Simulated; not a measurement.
# Spinel CdIn2S4, cell of 14 atoms

Aim: the perfect cell at several levels of theory (PBEsol, HSE06 and r²SCAN), as the reference that defects and stacks are counted from.

Program: an electronic-structure code, PAW, plane waves. These are calculated values, not measurements.

**Experimental background.**

From “Efficient Visible Light Photocatalytic Hydrogen Evolution by Boosting the Interfacial Electron Transfer in Mesoporous Mott–Schottky Heterojunctions of Co2P-Modified CdIn2S4 Nanocrystals”, 2024, pmc:11192152, for a powder of Cd2In4S8: band gap 2.3 eV (optical).

How close the calculation comes is told below.

## 1. The system as built

14 atoms (2 Cd, 4 In, 8 S); a = 7.672 Å, b = 7.672 Å, c = 7.672 Å, α = 60.00°, β = 60.00°, γ = 60.00°.

The runs, in order: (2) PBEsol single point at a 4×4×4 mesh, on 1 × NVIDIA GB300 Max-Q with 8 threads of Arm Neoverse-V2; (3) HSE06 single point at a 4×4×4 mesh, on 1 × NVIDIA GB300 Max-Q with 8 threads of Arm Neoverse-V2; (4) r²SCAN single point at a 4×4×4 mesh, on 1 × NVIDIA GB300 Max-Q with 8 threads of Arm Neoverse-V2.

Coordinates:

```
Cd In S
1.0
     0.00000    5.42474    5.42474
     5.42474    0.00000    5.42474
     5.42474    5.42474    0.00000
Cd In S
2 4 8
Direct
  0.12500 0.12500 0.12500
  0.87500 0.87500 0.87500
  0.50000 0.50000 0.50000
  0.50000 0.50000 0.00000
  0.50000 0.00000 0.50000
  0.00000 0.50000 0.50000
  0.25927 0.25927 0.25927
  0.25927 0.25927 0.72218
  0.25927 0.72218 0.25927
  0.72218 0.25927 0.25927
  0.74073 0.74073 0.27782
  0.74073 0.74073 0.74073
  0.74073 0.27782 0.74073
  0.27782 0.74073 0.74073
```

## 2. PBEsol on the given atoms

Contents of in.yaml:

```yaml
crystal:
  lattice:
    - [0.000000, 5.424743, 5.424743]
    - [5.424743, 0.000000, 5.424743]
    - [5.424743, 5.424743, 0.000000]
  atoms:
    - { symbol: Cd, position: [0.125000, 0.125000, 0.125000] }
    - { symbol: Cd, position: [0.875000, 0.875000, 0.875000] }
    - { symbol: In, position: [0.500000, 0.500000, 0.500000] }
    - { symbol: In, position: [0.500000, 0.500000, 0.000000] }
    - { symbol: In, position: [0.500000, 0.000000, 0.500000] }
    - { symbol: In, position: [0.000000, 0.500000, 0.500000] }
    - { symbol: S, position: [0.259274, 0.259274, 0.259274] }
    - { symbol: S, position: [0.259274, 0.259274, 0.722178] }
    - { symbol: S, position: [0.259274, 0.722178, 0.259274] }
    - { symbol: S, position: [0.722178, 0.259274, 0.259274] }
    - { symbol: S, position: [0.740726, 0.740726, 0.277822] }
    - { symbol: S, position: [0.740726, 0.740726, 0.740726] }
    - { symbol: S, position: [0.740726, 0.277822, 0.740726] }
    - { symbol: S, position: [0.277822, 0.740726, 0.740726] }
kpoints:
  mp_grid: { grid: [4, 4, 4] }
  band_path: { path: [VBM, CBM], npoints: 2 }
hamiltonian:
  xc: pbesol
scf:
  occupations: { method: fermi_dirac, width: 0.01 }
output:
  forces: true
  eigenvalues: true
  stress: true
  populations: true
```

On the command line:

```bash
> dft run in.yaml --threads 8 --pin off --max-ram 118750MiB --runs-dir r --events-out ev --progress --plain --backend cuda --devices 0,
```

Only the run's report was kept, not its log:

| item | value |
| --- | --- |
| plane waves | 6231 |
| k points | 8 |
| bands | 84 |
| electrons | 140 |
| SCF iterations | 7 |
| free energy (eV) | -45557.7912 |
| E at zero smearing (eV) | -45557.7912 |
| Fermi energy (eV) | 7.359 |
| largest force (eV/Å) | 0.001 on atom 7 |
| pressure (GPa) | -0.01 |

Run time: 4.4 s. Hardware: 1 × NVIDIA GB300 Max-Q with 8 threads of Arm Neoverse-V2, shared host; peak host memory 2.1 GiB.

Spacing of the frontier levels at a 4×4×4 mesh: 1.18 eV (6.754 to 7.939 eV).

Between the zone's band edges, which the band path joins, the gap is 1.178 eV.

## 3. Single point with HSE06

in.yaml, as its differences from that of step 2:

```diff
@@ -24,3 +24,3 @@
 hamiltonian:
-  xc: pbesol
+  xc: hse06
 scf:
@@ -30,3 +30,2 @@
   eigenvalues: true
-  stress: true
   populations: true
```

On the command line:

```bash
> dft run in.yaml --threads 8 --pin off --max-ram 118750MiB --runs-dir r --events-out ev --progress --plain --backend cuda --devices 0,
```

From the report of the run (the log itself wasn't saved):

| item | value |
| --- | --- |
| plane waves | 6231 |
| k points | 8 |
| bands | 84 |
| electrons | 140 |
| SCF iterations | 14 |
| outer exchange loops | 2 |
| free energy (eV) | -46153.5507 |
| E at zero smearing (eV) | -46153.5507 |
| Fermi energy (eV) | 7.401 |
| largest force (eV/Å) | 0.118 on atom 7 |

Wall time 9 min (1 × NVIDIA GB300 Max-Q with 8 threads of Arm Neoverse-V2, shared host); peak host memory 3.3 GiB.

Spacing of the frontier levels at a 4×4×4 mesh: 2.34 eV (6.219 to 8.558 eV).

Between the zone's band edges, which the band path joins, the gap is 2.332 eV.

## 4. r²SCAN on the same atoms

in.yaml, as its differences from that of step 3:

```diff
@@ -24,3 +24,3 @@
 hamiltonian:
-  xc: hse06
+  xc: r2scan
 scf:
```

On the command line:

```bash
> dft run in.yaml --threads 8 --pin off --max-ram 118750MiB --runs-dir r --events-out ev --progress --plain --backend cuda --devices 0,
```

The log of this run was not kept. Its report gave:

| item | value |
| --- | --- |
| plane waves | 7991 |
| k points | 8 |
| bands | 84 |
| electrons | 140 |
| SCF iterations | 7 |
| free energy (eV) | -46241.5401 |
| E at zero smearing (eV) | -46241.5401 |
| Fermi energy (eV) | 7.539 |
| largest force (eV/Å) | 0.001 on atom 7 |

Wall time 6.7 s (1 × NVIDIA GB300 Max-Q with 8 threads of Arm Neoverse-V2, shared host); peak host memory 2.6 GiB.

At a 4×4×4 mesh the filled levels end at 6.581 eV and the empty ones begin at 8.471 eV, a spacing of 1.89 eV.

Between the zone's band edges, which the band path joins, the gap is 1.883 eV.

## 5. What came out

| level | time | top filled to lowest empty (eV) | gap over the zone (eV) | energy (eV/atom) | pressure (GPa) |
| --- | --- | --- | --- | --- | --- |
| PBEsol | 4.4 s (GPU) | 1.18 | 1.18 | -3254.1279 | -0.01 |
| HSE06 | 9 min (GPU) | 2.34 | 2.33 | -3296.6822 | - |
| r²SCAN | 6.7 s (GPU) | 1.89 | 1.88 | -3302.9672 | - |

At the same k points, PBEsol gives a spacing 1.15 eV smaller and r²SCAN gives a spacing 0.45 eV smaller than the 2.34 eV of HSE06. A measured gap of Cd2In4S8 is 2.3 eV (optical; powder; “Efficient Visible Light Photocatalytic Hydrogen Evolution by Boosting the Interfacial Electron Transfer in Mesoporous Mott–Schottky Heterojunctions of Co2P-Modified CdIn2S4 Nanocrystals”, 2024, pmc:11192152); the PBEsol 1.18 eV misses it by -48.8 %. Other levels miss it by +1 % (HSE06), -18 % (r²SCAN). The calculated gaps hold no lattice vibrations or excitons. The HSE06 single point took about 120 times as long as the PBEsol one on the same kind of device.
